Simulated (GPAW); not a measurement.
The system is Ti.

```xyz
1
Lattice="-1.6410 1.6410 1.6410 1.6410 -1.6410 1.6410 1.6410 1.6410 -1.6410" Properties=species:S:1:pos:R:3 pbc="T T T"
Ti    0.0000    0.0000    0.0000
```

This isn't the form of Ti at room conditions, which is hcp.

```yaml
Program: GPAW 26.7.0
Task: relaxation of cell and atoms
Functional: RPBE
Dispersion: D4
Potentials_or_basis: the program's PAW data sets (release 1.2.1) made for this functional
Cutoff: 600 eV
Basis: pw
k_mesh: 11 × 11 × 11
Occupations: fermi-dirac, width 0.05 eV
Spin: no spin polarisation
```

At the start: pressure -3.0 GPa; volume 17.68 Å³/atom.

Problem. Where does the relaxation end?

Solution. Over 3 steps the energy falls by 2.4 meV/atom and the volume is 17.15 Å³/atom (-3.0 %); space group Im-3m (No. 229, to 0.05 Å).

The path:
```tsv
step	energy change (eV)	largest force (eV/Å)	pressure (GPa)	volume (Å³)
1	0.0000	0.0000	-3.00	17.68
2	-0.0024	0.0000	-1.61	17.43
3	-0.0024	0.0000	0.03	17.15
```

Final structure:
```xyz
1
Lattice="-1.6245 1.6245 1.6245 1.6245 -1.6245 1.6245 1.6245 1.6245 -1.6245" Properties=species:S:1:pos:R:3 pbc="T T T"
Ti    0.0000    0.0000    0.0000
```

Caveat: the real-space grid changes only in steps as the cell moves; pairwise dispersion overbinds metals, which lowers pressure and volume.

Run time: the RPBE+D4 cell relaxation behind this took 27 s of wall time on one thread of Arm Neoverse V1. The host was shared, so the time is rough.
